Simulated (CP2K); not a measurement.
A run of CP2K 2026.2 is set up as follows.

nai_bands.inp

```
&GLOBAL
  PROJECT nai_bands
  RUN_TYPE ENERGY_FORCE
  PRINT_LEVEL LOW
&END GLOBAL
&FORCE_EVAL
  METHOD QS
  STRESS_TENSOR ANALYTICAL
  &DFT
    BASIS_SET_FILE_NAME BASIS_MOLOPT_UZH
    POTENTIAL_FILE_NAME POTENTIAL_UZH
    &MGRID
      CUTOFF 1350
      REL_CUTOFF 60
      NGRIDS 4
    &END MGRID
    &QS
      METHOD GPW
      EPS_DEFAULT 1.0E-9
    &END QS
    &KPOINTS
      SCHEME MONKHORST-PACK 7 7 7
      GAMMA_CENTERED T
      SYMMETRY T
      SYMMETRY_BACKEND SPGLIB
    &END KPOINTS
    &SCF
      SCF_GUESS ATOMIC
      EPS_SCF 1.0E-6
      MAX_SCF 100
      ADDED_MOS 10
      CHOLESKY OFF
      EPS_EIGVAL 1.0E-7
      &DIAGONALIZATION ON
        ALGORITHM STANDARD
      &END DIAGONALIZATION
      &MIXING ON
        METHOD BROYDEN_MIXING
        ALPHA 0.4
        BETA 1.5
        NBUFFER 8
      &END MIXING
      &SMEAR ON
        METHOD FERMI_DIRAC
        ELECTRONIC_TEMPERATURE [K] 580.226
      &END SMEAR
    &END SCF
    &XC
      &XC_FUNCTIONAL
        &GGA_X_PBE_SOL
        &END GGA_X_PBE_SOL
        &GGA_C_PBE_SOL
        &END GGA_C_PBE_SOL
      &END XC_FUNCTIONAL
    &END XC
    &PRINT
      &KPOINTS ON
      &END KPOINTS
      &MULLIKEN ON
      &END MULLIKEN
      &MO ON
        ENERGIES T
        OCCUPATION_NUMBERS T
        &EACH
          QS_SCF 0
        &END EACH
        ADD_LAST NUMERIC
      &END MO
      &BAND_STRUCTURE
        FILE_NAME bands.bs
        ADDED_MOS 6
        &KPOINT_SET
          UNITS B_VECTOR
          NPOINTS 6
          SPECIAL_POINT GAMMA 0.00000000 0.00000000 0.00000000
          SPECIAL_POINT X 0.50000000 0.00000000 0.50000000
          SPECIAL_POINT W 0.50000000 0.25000000 0.75000000
          SPECIAL_POINT K 0.37500000 0.37500000 0.75000000
          SPECIAL_POINT GAMMA 0.00000000 0.00000000 0.00000000
          SPECIAL_POINT L 0.50000000 0.50000000 0.50000000
          SPECIAL_POINT U 0.62500000 0.25000000 0.62500000
          SPECIAL_POINT W 0.50000000 0.25000000 0.75000000
          SPECIAL_POINT L 0.50000000 0.50000000 0.50000000
          SPECIAL_POINT K 0.37500000 0.37500000 0.75000000
        &END KPOINT_SET
        &KPOINT_SET
          UNITS B_VECTOR
          NPOINTS 6
          SPECIAL_POINT U 0.62500000 0.25000000 0.62500000
          SPECIAL_POINT X 0.50000000 0.00000000 0.50000000
        &END KPOINT_SET
      &END BAND_STRUCTURE
    &END PRINT
  &END DFT
  &SUBSYS
    &CELL
      A 4.5769607733 0.0000000000 0.0000000000
      B 2.2884803866 3.9637643018 0.0000000000
      C 2.2884803866 1.3212547673 3.7370728224
      PERIODIC XYZ
    &END CELL
    &COORD
      SCALED
      I   0.5000000000 0.5000000000 0.5000000000
      Na  0.0000000000 0.0000000000 0.0000000000
    &END COORD
    &KIND I
      BASIS_SET TZVP-MOLOPT-PBE-GTH-q7
      POTENTIAL GTH-PBE-q7
    &END KIND
    &KIND Na
      BASIS_SET TZVP-MOLOPT-PBE-GTH-q9
      POTENTIAL GTH-PBE-q9
    &END KIND
    &PRINT
      &ATOMIC_COORDINATES ON
      &END ATOMIC_COORDINATES
      &CELL ON
      &END CELL
    &END PRINT
  &END SUBSYS
  &PRINT
    &FORCES ON
    &END FORCES
    &STRESS_TENSOR ON
    &END STRESS_TENSOR
  &END PRINT
&END FORCE_EVAL
```

Potentials or basis: POTENTIAL_UZH I GTH-PBE-q7, Na GTH-PBE-q9; TZVP-MOLOPT-PBE-GTH basis.

Launch:

```console
$ OMP_NUM_THREADS=1 cp2k.psmp -i nai_bands.inp -o nai_bands.out
```

Problem. What does it give for the band gap along the path?

Solution. 3.44 eV, direct.

Problem. Estimate the band gap on the k mesh.

Solution. 3.44 eV, direct.

Problem. Estimate the Mulliken charges.

Solution. I -0.58; Na +0.58 e.

Problem. Predict the pressure.

Solution. -0.1 GPa.

Levels at the corners of the path, in eV from the valence-band top:
```tsv
point	band 4	band 5	band 6	band 7	band 8	band 9	band 10	band 11	band 12	band 13
Γ	-22.28	-10.96	0.00	0.00	0.00	3.44	12.47	12.47	12.47	12.54
X	-22.29	-10.54	-1.97	-0.77	-0.77	4.42	9.97	10.87	11.82	11.82
W	-22.29	-10.54	-1.46	-1.46	-0.96	5.89	8.14	8.77	8.77	14.86
K	-22.28	-10.55	-1.70	-1.39	-0.61	5.33	8.00	9.20	9.75	13.76
Γ	-22.28	-10.96	0.00	0.00	0.00	3.44	12.47	12.47	12.47	12.54
L	-22.28	-10.63	-2.25	-0.27	-0.27	5.08	7.88	7.88	8.85	14.74
U	-22.28	-10.55	-1.70	-1.39	-0.61	5.33	8.00	9.20	9.75	13.76
W	-22.29	-10.54	-1.46	-1.46	-0.96	5.89	8.14	8.77	8.77	14.86
L	-22.28	-10.63	-2.25	-0.27	-0.27	5.08	7.88	7.88	8.85	14.74
K	-22.28	-10.55	-1.70	-1.39	-0.61	5.33	8.00	9.20	9.75	13.76
U	-22.28	-10.55	-1.70	-1.39	-0.61	5.33	8.00	9.20	9.75	13.76
X	-22.29	-10.54	-1.97	-0.77	-0.77	4.42	9.97	10.87	11.82	11.82
```

Caveat: the potentials were made for another functional, which shifts forces and pressure; spin-orbit coupling is left out, which moves the levels of the heavy elements; the basis of atomic orbitals isn't converged, which shifts pressures, moduli and gaps. Expect the measured gap to be larger: semilocal functionals such as PBEsol lack the derivative discontinuity.

Run time: the PBEsol band structure behind this (2 atoms in its input) took 29 s of wall time on one thread of Arm Neoverse V1. The host was shared, so the time is rough.
